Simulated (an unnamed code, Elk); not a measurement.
# Spin–orbit splittings in K

```
K
1.0
    -2.69756    2.69756    2.69756
     2.69756   -2.69756    2.69756
     2.69756    2.69756   -2.69756
K
1
Direct
  0.00000 0.00000 0.00000
```

Conventional cell: a = 5.395 Å, b = 5.395 Å, c = 5.395 Å, α = 90.00°, β = 90.00°, γ = 90.00°.

Structure from Materials Project entry mp-58 (possibly hypothetical), not relaxed further.

Methods: DFT, PBE, all-electron APW+lo, Dirac cores, scalar-relativistic bands (Elk 11.2.3 with local patches); DFT, PBE, all-electron APW+lo, Dirac cores, scalar-relativistic bands with second-variational spin-orbit coupling (Elk 11.2.3 with local patches).

Settings: a Γ-centred 9×9×9 k mesh, Fermi–Dirac smearing of 0.0816 eV, R·Kmax = 8 on the mean sphere radius, lmax = 10, no spin polarisation; local orbitals for empty d or f shells were added to the species files; the unnamed code's LAPW agrees with Elk's plain run of this crystal in finding no gap (where the two part, Elk's levels and gaps are left out).

Levels between -6 and 4 eV, each run counted from its own valence-band top where it has a gap, else its Fermi level. Scalar levels are listed once for both spins; with the coupling every spinor state is counted. Levels near the edges of the range can cross them.

(1) At H (0.500, -0.500, 0.500) the scalar-relativistic levels are 1.69 (×2), 3.29 (×3). What are they with spin–orbit coupling?

(2) At P (0.250, 0.250, 0.250) the scalar-relativistic levels are 1.43 (×3), 2.83. What are they with spin–orbit coupling?

Results:

(1) 1.69 (×4), 3.27 (×2), 3.30 (×4).

(2) 1.42 (×2), 1.44 (×4), 2.83 (×2).

Wall-clock times: unnamed code, 2.4 s on one thread of Arm Neoverse V1. Time covers all that its run computed. The hosts were shared, and the unnamed code was a development build.
